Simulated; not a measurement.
GaAs:

```
CELL_PARAMETERS angstrom
3.99359 0.00000 0.00000
-1.99680 3.45855 0.00000
0.00000 0.00000 6.58611
ATOMIC_POSITIONS crystal
As 0.66667 0.33333 0.87402
As 0.33333 0.66667 0.37402
Ga 0.66667 0.33333 0.49998
Ga 0.33333 0.66667 0.99998
```

Measurements of this composition are mostly on another form, of space group No. 216.

| Quantity | Value |
| --- | --- |
| Program | unnamed code |
| Task | relaxation of cell and atoms |
| Functional | PBEsol |
| Dispersion | D4 |
| Potentials or basis | built-in PAW |
| Cutoff | 420 eV (not typed: the program's choice for these potentials) |
| k mesh | 8 × 8 × 4 |
| Occupations | fermi-dirac, width 0.05 eV |
| Spin | no spin polarisation |

At the start: volume 22.74 Å³/atom.

**Question.** Where does the relaxation end?

**Answer.** It ends after 4 steps and the volume is 22.12 Å³/atom (-2.7 %); space group P6_3mc (No. 186, to 0.05 Å).

Step by step:
| step | energy change (eV) | largest force (eV/Å) | volume (Å³) |
| --- | --- | --- | --- |
| 1 | 0.0000 | 0.0052 | 90.97 |
| 2 | -0.0150 | 0.0038 | 88.84 |
| 3 | -0.0154 | 0.0016 | 88.49 |
| 4 | -0.0149 | 0.0016 | 88.49 |

Final structure:
```
As Ga
1.0
     3.95732    0.00000    0.00000
    -1.97866    3.42714    0.00000
     0.00000    0.00000    6.52496
As Ga
2 2
Direct
  0.66667 0.33333 0.87390
  0.33333 0.66667 0.37390
  0.66667 0.33333 0.50010
  0.33333 0.66667 0.00010
```

Caveat: the plane-wave basis is chosen anew once the cell has moved, so the energies of steps on either side of that aren't comparable; the PAW data sets come from PBE, with cores solved anew for the run's functional, which leaves a small shift of forces and pressure.

Run time: the PBEsol+D4 cell relaxation behind this (4 atoms in its input) took 46 s of wall time on 2 threads of Intel Xeon at 2.5 GHz (Skylake/Cascade Lake), with a peak memory of 0.43 GiB. Command: `dft run input.yaml --threads 2 --pin off --max-ram 5632MiB --backend cpu --events-out ev --progress --plain --runs-dir out`. The host was shared, so the time is rough. The program was a development build.
